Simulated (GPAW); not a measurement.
Here is a GPAW 26.7.0 calculation.

Contents of run.py:

```python
from ase import Atoms
from ase.dft.bandgap import bandgap
from ase.io import write
from ase.units import GPa
from gpaw import GPAW, PW, setup_paths

setup_paths.insert(0, '.')

atoms = Atoms(['Ta', 'C'],
              cell=[[0.0, 2.223, 2.223],
                    [2.223, 0.0, 2.223],
                    [2.223, 2.223, 0.0]],
              scaled_positions=[[0.0, 0.0, 0.0],
                                [0.5, 0.5, 0.5]],
              pbc=True)

calc = GPAW(mode=PW(800),
            xc='PBEsol',
            kpts={'size': (10, 10, 10), 'gamma': True},
            occupations={'name': 'fermi-dirac', 'width': 0.05},
            nbands=19,
            convergence={'density': 1e-05, 'energy': 1e-05},
            maxiter=150,
            txt='gpaw.txt')
atoms.calc = calc
energy = atoms.get_potential_energy()
forces = atoms.get_forces()
stress = atoms.get_stress()
calc.write('gs.gpw')
write('result.traj', atoms)
print(f'Energy: {energy:.6f} eV')
print('Forces (eV/A):')
print(forces.round(4))
print('Stress (GPa):', (stress / GPa).round(3))
print('Fermi level:', round(calc.get_fermi_level(), 4), 'eV')
print(f'Gap: {bandgap(calc)[0]:.4f} eV, direct: {bandgap(calc, direct=True)[0]:.4f} eV')

path = atoms.cell.bandpath('GXWKGLUWLK,UX', npoints=60, eps=1e-4)
bs_calc = calc.fixed_density(kpts=path, symmetry='off', nbands=28,
                             convergence={'bands': 'CBM+6.0', 'eigenstates': 1e-6}, txt='bands.txt')
bs = bs_calc.band_structure()
bs.write('bs.json')
print(f'Gap on the path: {bandgap(bs_calc)[0]:.4f} eV')
```

Potentials or basis: PAW data sets generated in the run's folder for this functional, pw.

Run with:

```bash
$ gpaw-setup -f PBEsol C Ta
$ OMP_NUM_THREADS=1 python run.py
```

(1) What does it give for the band gap along the path?

(2) Predict the pressure.

## Answers

(1) none (metal or under the smearing width).

(2) -1.1 GPa.

Caveat: spin-orbit coupling is left out, which moves the levels of the heavy elements.

Cost: the PBEsol band structure behind this (2 atoms in its input) took 34 s of wall time on one thread of Arm Neoverse V2. The host was shared, so the time is rough.
